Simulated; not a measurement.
**TaRu: a response run at many settings**

This session takes TaRu and sets out to test how the response depends on the settings, sound and unsound.

Computed with an electronic-structure code (DFT PBEsol, scalar-relativistic, plane waves, PAW, unless a step's input says otherwise).

3 further runs of the same task are left out: 3 set aside as unsound or not needed.

## (1) The system as given

The structure is tetragonal, space group P4/mmm (No. 123). Conventional cell: a = 3.028 Å, b = 3.028 Å, c = 3.382 Å, α = 90.00°, β = 90.00°, γ = 90.00°. Ta (site symmetry 4/mmm) has 8 Ru at 2.73 Å and 4 Ta at 3.03 Å as nearest neighbours. Ru (site symmetry 4/mmm) has 8 Ta at 2.73 Å and 4 Ru at 3.03 Å as nearest neighbours.

Structure file:

```cif
data_structure
_symmetry_space_group_name_H-M 'P4/mmm'
_symmetry_Int_Tables_number 123
_cell_length_a 3.0281
_cell_length_b 3.0281
_cell_length_c 3.3816
_cell_angle_alpha 90.000
_cell_angle_beta 90.000
_cell_angle_gamma 90.000
_cell_volume 31.01
loop_
_atom_site_label
_atom_site_type_symbol
_atom_site_symmetry_multiplicity
_atom_site_Wyckoff_symbol
_atom_site_fract_x
_atom_site_fract_y
_atom_site_fract_z
_atom_site_occupancy
Ta1 Ta 1 d 0.50000 0.50000 0.50000 1
Ru1 Ru 1 a 0.00000 0.00000 0.00000 1
```

It is the result of an earlier relaxation at this level (volume 15.50 Å³/atom; gap on the mesh: none (metal)).

## (2) The reference run

input.yaml reads:

```yaml
crystal:
  lattice:
    - [3.0280813936, 0.0, 0.0]
    - [0.0, 3.0280813936, 0.0]
    - [0.0, 0.0, 3.3815681473]
  atoms:
    - { symbol: Ta, position: [0.5, 0.5, 0.5] }
    - { symbol: Ru, position: [0.0, 0.0, 0.0] }
basis:
  ecutwfc: 420
kpoints:
  mp_grid: { grid: [14, 14, 12] }
hamiltonian:
  xc: pbesol
scf:
  occupations: { method: fermi_dirac, width: 0.15 }
output:
  eigenvalues: true
phonons:
  method: dfpt
```

This input was run earlier.

## (3) Trial: occupations fermi-dirac, width 0.05 eV

Changes to input.yaml since step 2:

```diff
@@ -15,3 +15,3 @@
 scf:
-  occupations: { method: fermi_dirac, width: 0.15 }
+  occupations: { method: fermi_dirac, width: 0.05 }
 output:
```

Launch:

```sh
> dft run input.yaml --threads 1 --pin off --max-ram 3072MiB --backend cpu --events-out ev --progress --plain --runs-dir out
```

Standard output:

```text
[... 34 lines left out ...]
SCF 1 converged in 8 iterations: F = -15623.596608 eV  dr2 = 2.13e-12
DFPT response loops at Γ: preconditioner auto → Kerker (q_TF=auto, 2.698 Å⁻¹) (partly filled bands, converged f_vac=0.000); β = 1.00, the filter's whole step (`scf.mixing.beta` (0.50) is not read by the response loops under this deck's `scf.mixing.preconditioner`; to damp them name `kerker` or `kerker_dos`, under which they read `scf.mixing.beta`, and type it under 1.00, their step now; both keys bind the ground state too); Broyden in place of MSR1
SCF converged after 8 iterations
Free energy (F): -15623.596608 eV
Harris-Foulkes:  -15623.596608 eV  (|F-HF|=3.64e-12)
Internal energy: -15623.582577 eV  (E = F + TS)
E sigma→0 (E₀):  -15623.589593 eV
Entropy (-TS):   -0.014031 eV (-7.016 meV/atom)
Fermi energy:    21.723537 eV
--- Per-component energies (eV) ---
  E_band       = -162.308915
  E_kinetic    = 881.658398
  E_local      = -1897.363843  (includes V_loc(G=0)·N_el)
  E_nonlocal   = 362.150389
  E_hartree    = 636.274293
  E_xc         = -407.152991
  E_vxc        = -443.387613  (∫ρ·V_xc dr)
  E_paw        = -11672.165498  (= ΣΔE_a)
  E_vpaw       = -337.914793  (= ΣTr[D̂ρ^β])
  E_aug_tail   = -0.000068  (compensation charges beyond the density's cutoff)
  E_ewald      = -3527.450200
  E_core_change = 0.466942  (= ΣΔE_core)
  E_smearing   = -0.014031  (= −TS)
  E_closure    = 0.000000  (closes the sum)
  Σ components = -15623.596608   (vs F -15623.596608, Δ=0.00e0)
--- Band table (eV; the first three rows and the last of 448) ---
  k-point 0: bands = ["-51.1304", "-46.5481", "-21.1597", "-21.1089", "-21.1089", "-12.9864", "-12.8340", "-12.8340", "12.9664", "15.7310", "15.9691", "19.3315", "19.3315", "20.2550", "22.1487", "23.6013", "26.2010", "26.3234", "26.3234"]
  k-point 1: bands = ["-51.1300", "-46.5481", "-21.1619", "-21.1081", "-21.1081", "-13.0007", "-12.8349", "-12.8349", "13.1031", "15.8259", "16.0366", "19.3541", "19.3541", "20.2925", "21.9832", "23.5781", "25.9270", "25.9270", "26.1194"]
  k-point 2: bands = ["-51.1289", "-46.5481", "-21.1680", "-21.1059", "-21.1059", "-13.0396", "-12.8374", "-12.8374", "13.5011", "16.0902", "16.2367", "19.4237", "19.4237", "20.3992", "21.5278", "23.4743", "25.0732", "25.0732", "25.8942"]
  k-point 447: bands = ["-51.0980", "-46.4976", "-21.2560", "-21.2560", "-21.1630", "-13.2805", "-13.2805", "-13.0954", "17.8135", "18.2897", "18.2897", "18.4303", "19.1389", "19.1389", "21.3913", "22.0951", "25.5400", "27.0827", "29.4745"]
--- Phonons (Γ-DFPT): 4 representative perturbations + reference, on 448 of 2352 k-points (Σ response iterations 12) ---
  k mesh reduced under 8 symmetry operations, with k and −k counted as one. Each operation leaves every solved displacement unchanged or reverses it
  ASR residual: 7.372e-4 → 0.000e0 eV/Å²; symmetrization residual: 4.022e-6 eV/Å²
  ASR residual per site (eV/Å²): 2.87e-4 7.37e-4
  Γ frequencies (cm⁻¹): 0.00 0.00 0.00 143.54 154.23 154.23
  non-analytic LO–TO correction: not included (Born effective charges unavailable; polar crystals: no LO–TO splitting at Γ)
```

Wall time 52 s (1 thread of Intel Xeon 6975P-C (Granite Rapids), shared host); peak memory 1 GiB.

## (4) The same with no empty bands

Changes to input.yaml since step 3:

```diff
@@ -15,3 +15,5 @@
 scf:
-  occupations: { method: fermi_dirac, width: 0.05 }
+  occupations: { method: fermi_dirac, width: 0.15 }
+  max_iter: 70
+  n_extra_bands: 0
 output:
```

Launch:

```sh
> dft run input.yaml --threads 1 --pin off --max-ram 3072MiB --backend cpu --events-out ev --progress --plain --runs-dir out
```

Standard output:

```text
Error: inconsistent input (scf.n_extra_bands, scf.occupations.method): n_bands = 15 leaves no empty band above the 15 bands per channel that the deck's 29 electrons occupy, and the occupations search for the Fermi level (a smearing at a finite width, or tetrahedra): a level found among occupied bands alone can fill a metal as an insulator; raise scf.n_extra_bands until at least 16 bands are solved (omitted, it auto-derives to 19) (see scf.n_extra_bands in the input reference)
```

It took 0.16 s on 1 thread of Intel Xeon 6975P-C (Granite Rapids), shared host; peak memory 0.11 GiB.

The program refused the input.

## (5) Cost and shift, setting by setting

The optical modes at Γ (cm⁻¹, by rank, no LO field; i: imaginary), the largest shift from the reference and the CPU time:

| setting | mode 1 | mode 2 | largest shift (cm⁻¹) | CPU time |
| --- | --- | --- | --- | --- |
| reference settings | 151 | 154 | 0 | 52 s |
| occupations fermi-dirac, width 0.05 eV | 144 | 154 | 7.2 | 52 s |
| no empty bands | refused | – | – | 0.16 s |

## (6) Summary of results

```
        quantity                                              value
  settings tried                                                  2
without a result                                                  1
   largest shift  7.2 cm⁻¹ (occupations fermi-dirac, width 0.05 eV)
```

What this shows: 1 run did not end normally (refused), so the aim is met only in part. The setting that moves the result most is this one: occupations fermi-dirac, width 0.05 eV, by 7.2 cm⁻¹. No result came from: no empty bands (refused). The runs treat Ta without spin-orbit coupling. For a metal these values are sensitive to the k mesh.
